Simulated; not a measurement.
**Te2Au under changes of volume**

One of the cells (26.840 Å³/atom); the others are scaled copies at fixed shape and fractional positions:

```
CELL_PARAMETERS angstrom
3.59735 -2.20730 0.00000
3.59735 2.20730 0.00000
-0.00336 0.00000 5.07030
ATOMIC_POSITIONS crystal
Au 0.00000 0.00000 0.00000
Te 0.31065 0.31065 0.71167
Te 0.68935 0.68935 0.28833
```

```yaml
Program: an electronic-structure code
Functional: PBEsol
Potentials_or_basis: all-electron LAPW, scalar-relativistic
Cutoff: 289 eV (chosen from the basis error)
Basis_error_allowed: 0.001 eV/atom
k_mesh: 7 × 7 × 5
Occupations: fermi-dirac, width 0.05 eV
Spin: no spin polarisation
```

```tsv
volume (Å³/atom)	energy over the lowest point (meV/atom)	pressure (GPa)	largest force (eV/Å)
25.230	?	?	?
25.767	0.00	0.7	0.385
26.303	0.36	-0.9	0.250
26.840	5.98	-2.4	0.128
27.377	16.22	-3.7	0.026
27.914	30.54	-4.8	0.092
28.451	48.45	-5.8	0.184
```

Task: What does the run at 25.230 Å³/atom give?

Result: Energy over the lowest point 5.58 meV/atom; pressure 2.6 GPa; largest force 0.532 eV/Å.

Worked out: A Birch-Murnaghan fit of order 3 (a polynomial in V^(-2/3)) to the other rows has its minimum at 26.00 Å³/atom with B0 = V·E''(V) = 81 GPa and B' = 5.1 at fixed shape and positions, which overstates the stiffness. It gives 5.59 meV/atom at 25.230 Å³/atom, against the run's 5.58, and -dE/dV = 2.6 GPa, against 2.6.

Energies are extrapolated to zero smearing.

Timing: 7 timed runs behind this (PBEsol single point; inputs of 3 atoms) needed 34 to 37 s of wall time each (median 36 s), on 2 threads of Intel Xeon Platinum 8259CL (Skylake/Cascade Lake). Launch command: `dft run input.yaml --threads 2 --pin off --max-ram 8192MiB --backend cpu --events-out ev --progress --plain --runs-dir out`. The hosts were shared, and the program was a development build.
